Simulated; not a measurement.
## SbAs: all-electron results

```yaml
crystal:
  lattice:
    - [2.01275, 1.16206, 3.61233]
    - [-2.01275, 1.16206, 3.61233]
    - [0.00000, -2.32412, 3.61233]
  atoms:
    - { symbol: Sb, position: [0.50000, 0.50000, 0.50000] }
    - { symbol: As, position: [0.00000, 0.00000, 0.00000] }
```

Atoms are numbered in the order listed.

The cell is COD entry 9001315, as deposited and not checked against the literature; nothing was relaxed.

Spin–orbit coupling is left out, though it moves levels of the heavy atoms by tenths of an eV or more.

Methods: DFT, PBE, all-electron LAPW, scalar-relativistic; DFT, PBE, PAW with the program's default frozen-core files, scalar-relativistic.

For LAPW: a Γ-centred 11×11×11 k mesh, Fermi–Dirac smearing of 0.05 eV, basis error target 1 meV/atom, no spin polarisation. PAW takes a cutoff of 420 eV at this cell. The runs share mesh, smearing and spin set-up. Values come from LAPW unless marked.

```yaml
Pressure_at_this_cell: -1.06 GPa
Band_gap: "none: bands cross the Fermi level, a metal"
Stress_xx_yy_zz_compression_positive: 0.25, 0.25, -3.67 GPa
Density_of_states_at_the_Fermi_level_0.2_eV_bin: 0.47 states/eV per cell
Löwdin_charges_with_0.07_e_of_the_cell_spilling_out_of_the_atomic_basis_so_their_sizes_and_signs_hang_on_that_basis: Sb1 0.31, As2 -0.24 e
Bader_charges_from_the_PAW_run: Sb1 +0.41, As2 -0.41 e
Volume_per_atom: 25.35 Å³
```

Run times: of two timed runs behind this (inputs of 2 atoms), the shorter needed 17 s of wall time and the longer 32 s, on one thread of Intel Xeon Platinum 8488C (Sapphire Rapids). Launch command: `dft run input.yaml --threads 1 --pin off --max-ram 2048MiB --backend cpu --events-out ev --progress --plain --runs-dir out`. The hosts were shared with other jobs. The program was a development build.
